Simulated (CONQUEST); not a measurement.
**Sn2Ir under changes of volume**

One of the cells (21.217 Å³/atom); the others are scaled copies at fixed shape and fractional positions:

```
Ir Sn
1.0
     4.48164    0.00000    0.00000
     0.00000    4.48164    0.00000
     0.00000    0.00000    6.33800
Ir Sn
2 4
Direct
  0.00000 0.00000 0.00000
  0.50000 0.50000 0.50000
  0.00000 0.50000 0.25000
  0.50000 0.00000 0.75000
  0.00000 0.50000 0.75000
  0.50000 0.00000 0.25000
```

```yaml
Program: CONQUEST 1.3
Functional: PBE
Potentials_or_basis: PseudoDojo NC PBE, DZP, grid of 48 × 48 × 60 points
k_mesh: 6 × 6 × 4
Occupations: fermi-dirac, width 0.05 eV
Spin: no spin polarisation
```

| volume (Å³/atom) | energy over the lowest point (meV/atom) | pressure (GPa) |
| --- | --- | --- |
| 19.944 | ? | ? |
| 20.368 | 89.88 | 14.8 |
| 20.792 | 55.47 | 11.3 |
| 21.217 | 30.27 | 7.7 |
| 21.641 | 13.60 | 5.1 |
| 22.065 | 3.78 | 2.5 |
| 22.490 | 0.00 | 0.4 |

Problem. What does the run at 19.944 Å³/atom give?

Solution. Energy over the lowest point 134.23 meV/atom; pressure 18.8 GPa.

Worked out: A Birch-Murnaghan fit of order 3 (a polynomial in V^(-2/3)) to the other rows has its minimum at 22.58 Å³/atom, just outside them, with B0 = V·E''(V) = 100 GPa (rough, since the energies scatter). It gives 135.41 meV/atom at 19.944 Å³/atom, against the run's 134.23, and -dE/dV = 19.5 GPa, against 18.8.

Energies are extrapolated to zero smearing.

Caveats: the basis of atomic orbitals isn't converged, which shifts pressures, moduli and gaps; the run breaks the cell's symmetry a little.

Time and hardware: 7 timed runs behind this (PBE equation of state) needed 94 s to 1.7 min of wall time each (median 98 s), on one thread of AMD EPYC 9B14 (Zen 4). Launch command: `OMP_NUM_THREADS=1 Conquest`. The hosts were shared, so the times are rough.
